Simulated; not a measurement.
The system is In2Se3.

```
CELL_PARAMETERS angstrom
3.97541 0.00000 0.00000
1.98610 3.44403 0.00000
0.01644 0.02833 9.86408
ATOMIC_POSITIONS crystal
In 0.66685 0.66583 0.18963
In 0.33315 0.33417 0.81037
Se 0.66656 0.66882 0.67635
Se 0.33344 0.33118 0.32365
Se 0.00000 0.00000 0.00000
```

The cell comes from a database or a generator and needn't be the stable form of this composition.

Base run:

- Program: an electronic-structure code
- Functional: PBEsol
- Potentials or basis: built-in PAW
- Cutoff: 420 eV (not typed: the program's choice for these potentials)
- k mesh: 8 × 8 × 3
- Occupations: fermi-dirac, width 0.05 eV
- Spin: no spin polarisation

Its results: band gap on the k mesh 0.17 eV, indirect (least direct gap 0.52 eV); pressure -1.0 GPa; largest force 0.127 eV/Å.

Task: The run is repeated on the same cell with these changes: functional from PBEsol to PBE. What comes out?

Result: Band gap on the k mesh 0.23 eV, indirect (least direct gap 0.58 eV); pressure 1.8 GPa; largest force 0.243 eV/Å.

PBE binds less tightly than PBEsol, so the same cell stands under more pressure.

Caveats: spin-orbit coupling is left out, which moves the levels of the heavy elements; the PAW data sets come from PBE, with cores solved anew for the run's functional, which leaves a small shift of forces and pressure (some runs).

A k mesh can miss the band edges.

Wall times with 5 atoms in the input: PBE band structure, 33 s; PBEsol band structure, 34 s. They ran on one thread of Intel Xeon at 2.3 GHz. Launch command: `dft run input.yaml --threads 1 --pin off --max-ram 3584MiB --backend cpu --events-out ev --progress --plain --runs-dir out`. Each time covers all that its run computed. The hosts were shared, so the times are rough. The program was a development build.
